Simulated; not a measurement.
InP:

```
In P
1.0
     4.16811    0.00000    0.00000
    -2.08406    3.60969    0.00000
     0.00000    0.00000    6.83999
In P
2 2
Direct
  0.33333 0.66667 0.00020
  0.66667 0.33333 0.50020
  0.33333 0.66667 0.37480
  0.66667 0.33333 0.87480
```

Measurements of this composition are mostly on another form, of space group No. 216.

Base run:

```yaml
Program: an electronic-structure code
Functional: LDA
Potentials_or_basis: all-electron LAPW, scalar-relativistic
Cutoff: 221 eV (chosen from the basis error)
Basis_error_allowed: 0.002 eV/atom
k_mesh: 7 × 7 × 4
Occupations: fermi-dirac, width 0.05 eV
Spin: no spin polarisation
```

Its results: band gap on the k mesh 0.42 eV, direct; pressure -2.6 GPa.

Q: The run is repeated on the same cell with these changes: functional from LDA to r2SCAN. What comes out?

A: Band gap on the k mesh 1.11 eV, direct; pressure 0.1 GPa.

r2SCAN gives the wider gap, since meta-GGAs in the generalised Kohn-Sham scheme recover part of the derivative discontinuity.

Caveats: spin-orbit coupling is left out, which moves the levels of the heavy elements.

Wall times with 4 atoms in the input: LDA band structure, 22 s; r2SCAN band structure, 24 s. They ran on 2 threads of Arm Neoverse V2. Each time covers all that its run computed. The hosts were shared with other jobs. The program was a development build.
